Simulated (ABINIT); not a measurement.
Write the native input for ABINIT 10.8.3 (patched build) that does the following.

```
Task                                            : single point
Functional                                      : PBE
Potentials or basis                             : JTH PAW PBE v2.0
Cutoff                                          : 680 eV
k mesh                                          : 13 × 13 × 13
Occupations                                     : fermi-dirac, width 0.05 eV
Spin                                            : no spin polarisation
Fine-grid cutoff                                : 1278.94 eV
Exchange and correlation inside the PAW spheres : full angular mesh (pawxcdev 0, this build's default; the released program takes 1)
```

The system is TaN.

```
Ta N
1.0
     0.00000    2.21132    2.21132
     2.21132    0.00000    2.21132
     2.21132    2.21132    0.00000
Ta N
1 1
Cartesian
  2.2113 2.2113 2.2113
  0.0000 0.0000 0.0000
```

The cell comes from a database or a generator and needn't be the stable form of this composition.

These files were run (other wordings do the same):

run.abi

```
# Pseudopotentials
pp_dirpath "./"
pseudos "Ta.GGA_PBE-JTH.xml, N.GGA_PBE-JTH.xml"

# Structure
acell 3*1.0
rprim
     0.0000000000     4.1787948431     4.1787948431
     4.1787948431     0.0000000000     4.1787948431
     4.1787948431     4.1787948431     0.0000000000
ntypat 2
znucl 73 7
natom 2
typat 1 2
xcart
     2.2113230000     2.2113230000     2.2113230000
     0.0000000000     0.0000000000     0.0000000000 Angstrom

# Plane-wave basis
ecut 25.0
pawecutdg 47.0

# k points
kptopt 1
ngkpt 13 13 13
nshiftk 1
shiftk 0.0 0.0 0.0

# Exchange and correlation
ixc 11

# Bands and occupations
nband 13
occopt 3
tsmear 0.00183747

# SCF cycle
nstep 100
tolvrs 1.0e-9

# Output
iomode 3
prtwf 0
prtden 0
prteig 0
prtebands 0
```

Potentials or basis: JTH PAW PBE v2.0.

The run is started by

```console
$ abinit run.abi > log 2>&1
```

Results of the run:

The band gap on the k mesh is none (metal or under the smearing width). The valence electrons inside the program's atomic spheres are Ta 10.71; N 2.54.

Run time: 59 s on 1 thread of Arm Neoverse V1, with other jobs on the host, peak memory 0.13 GiB.
